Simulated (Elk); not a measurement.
## SmO: computed DOS

```xyz
2
Lattice="0.0000 2.4832 2.4832 2.4832 0.0000 2.4832 2.4832 2.4832 0.0000" Properties=species:S:1:pos:R:3 pbc="T T T"
Sm    0.0000    0.0000    0.0000
O     2.4832    2.4832    2.4832
```

Structure from Materials Project entry mp-1611 (possibly hypothetical), not relaxed further.

Semilocal functionals without a Hubbard term describe localised f shells poorly; where the shell is localised, the real material differs.

Runs of this kind can end on a higher state of the open shell or of the magnetic order, so this needn't be the ground state of the method.

Spin–orbit coupling is left out, though it moves levels of the heavy atoms by tenths of an eV or more.

Level of theory: DFT, PBE, all-electron APW+lo, Dirac cores, scalar-relativistic bands (Elk 11.2.3 with local patches).

Numerical set-up: a Γ-centred 10×10×10 k mesh, Fermi–Dirac smearing of 0.0544 eV, R·Kmax = 8 on the mean sphere radius, lmax = 10, spin-polarised from start moments Sm1 up, ending with a cell moment of 5.90 μB; no run of a second program bears this one out, and levels, gaps and moments can depend on Elk's basis and start.

States per eV and cell, averaged over 0.6 eV, from -5.5 to 3.5 eV, with energies (bin centres) from the Fermi level; empty bins are left out. The partial columns, the largest 5 alone, are parts inside the muffin-tin spheres by angular momentum, or the part between the spheres (interstitial), summed over atoms of an element and both spins.

| E (eV) | spin-up | spin-down | Sm f | O p | interstitial | Sm d | Sm p |
| --- | --- | --- | --- | --- | --- | --- | --- |
| -5.3 | 1.34 | 1.38 | 0.04 | 1.59 | 0.78 | 0.20 | 0.04 |
| -4.8 | 1.85 | 1.63 | 0.08 | 2.16 | 0.88 | 0.22 | 0.12 |
| -4.2 | 1.27 | 1.69 | 0.08 | 1.90 | 0.69 | 0.10 | 0.18 |
| -3.6 | 0.01 | 0.14 | 0.00 | 0.10 | 0.03 | 0.00 | 0.01 |
| -1.9 | 0.02 | 0.00 | 0.00 | 0.00 | 0.01 | 0.01 | 0.00 |
| -1.3 | 0.25 | 0.00 | 0.09 | 0.00 | 0.09 | 0.07 | 0.00 |
| -0.7 | 4.07 | 0.01 | 3.63 | 0.01 | 0.29 | 0.14 | 0.01 |
| -0.1 | 6.92 | 0.09 | 6.65 | 0.06 | 0.21 | 0.08 | 0.01 |
| 0.5 | 1.14 | 0.19 | 1.02 | 0.04 | 0.15 | 0.12 | 0.00 |
| 1.0 | 0.43 | 0.31 | 0.19 | 0.05 | 0.26 | 0.22 | 0.00 |
| 1.6 | 0.64 | 0.59 | 0.26 | 0.11 | 0.45 | 0.38 | 0.01 |
| 2.2 | 0.56 | 0.51 | 0.21 | 0.12 | 0.38 | 0.31 | 0.01 |
| 2.8 | 0.50 | 1.01 | 0.60 | 0.09 | 0.43 | 0.32 | 0.02 |
| 3.3 | 0.90 | 5.81 | 5.13 | 0.16 | 0.76 | 0.53 | 0.04 |

(1) Which of the resolved shells contributes most within 0.3 eV of the Fermi level?

(2) Where is the centre of the filled Sm f states between -15 eV and the top of the filled states?

Results:

(1) Sm f, with 94 % of all states there; Sm d follows with 2 %.

(2) -0.48 eV from the Fermi level.

Run time: the Elk run behind this (2 atoms in its input) took 3.8 min of wall time on one thread of Arm Neoverse N1. Command: `OMP_NUM_THREADS=1 elk`. The host was shared, so the time is rough.
